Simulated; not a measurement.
Wanted: the native input for a run.

| Item | Value |
| --- | --- |
| Task | relaxation of cell and atoms |
| Functional | PBEsol |
| Potentials or basis | built-in PAW |
| Cutoff | 420 eV (not typed: the program's choice for these potentials) |
| k mesh | 8 × 8 × 8 |
| Occupations | fermi-dirac, width 0.05 eV |
| Spin | no spin polarisation |
| Hubbard terms | Cu d U = 3 eV |
| Hubbard projectors | ortho-atomic (the default) |
| Double counting | fll (the default) |

The system is CuCl2.

```xyz
3
Lattice="-2.2549 2.2549 6.8599 2.2549 -2.2549 6.8599 2.2549 2.2549 -6.8599" Properties=species:S:1:pos:R:3 pbc="T T T"
Cu    0.0000    0.0000    0.0000
Cl    2.2549    0.0000    0.0000
Cl    0.0000    2.2549    0.0000
```

Measurements of this composition are mostly on another form, of space group No. 12.

One way to write it, as run:

input.yaml

```yaml
crystal:
  lattice:
    - [-2.254859, 2.254859, 6.859903]
    - [2.254859, -2.254859, 6.859903]
    - [2.254859, 2.254859, -6.859903]
  atoms:
    - { symbol: Cu, position: [0.0, 0.0, 0.0] }
    - { symbol: Cl, position: [0.0, 0.5, 0.5] }
    - { symbol: Cl, position: [0.5, 0.0, 0.5] }
hamiltonian:
  xc: pbesol
  pseudopotentials: { kind: paw }
  hubbard: { sites: [{ species: Cu, l: d, u_eff: 3.0 }] }
kpoints:
  mp_grid: { grid: [8, 8, 8] }
scf:
  occupations: { method: fermi_dirac, width: 0.05 }
output:
  forces: true
  stress: true
  eigenvalues: true
relax:
  f_tol: 0.01
  max_steps: 40
  cell: { stress_tol: 0.05 }
```

Potentials or basis: built-in PAW.

The run is started by

```console
$ dft run input.yaml --threads 2 --pin off --max-ram 5632MiB --backend cpu --events-out ev --progress --plain --runs-dir out
```

It gave:

```
Relaxed volume                         : 45.40 Å³/atom
Relaxed cell                           : a = 7.544 Å, b = 7.544 Å, c = 7.544 Å, α = 145.63°, β = 145.63°, γ = 49.39°
Space group after relaxing (to 0.05 Å) : I4/mmm (No. 139)
Energy gained by relaxing              : 3.7 meV/atom
Ionic steps                            : 4
Pressure after relaxing                : 0.0 GPa
Band gap on the k mesh                 : none (metal or under the smearing width)
```

Caveat: the plane-wave basis is chosen anew once the cell has moved, so the energies of steps on either side of that aren't comparable; an odd number of electrons without spin polarisation forces a metal; a magnetic or distorted state may lie lower; the run has no spin polarisation; U without spin polarisation on a metal has little footing; the PAW data sets come from PBE, with cores solved anew for the run's functional, which leaves a small shift of forces and pressure.

It took 50 s on 2 threads of Intel(R) Xeon(R) Processor @ 2.50GHz (Skylake/Cascade Lake), on a shared host, peak memory 0.6 GiB.
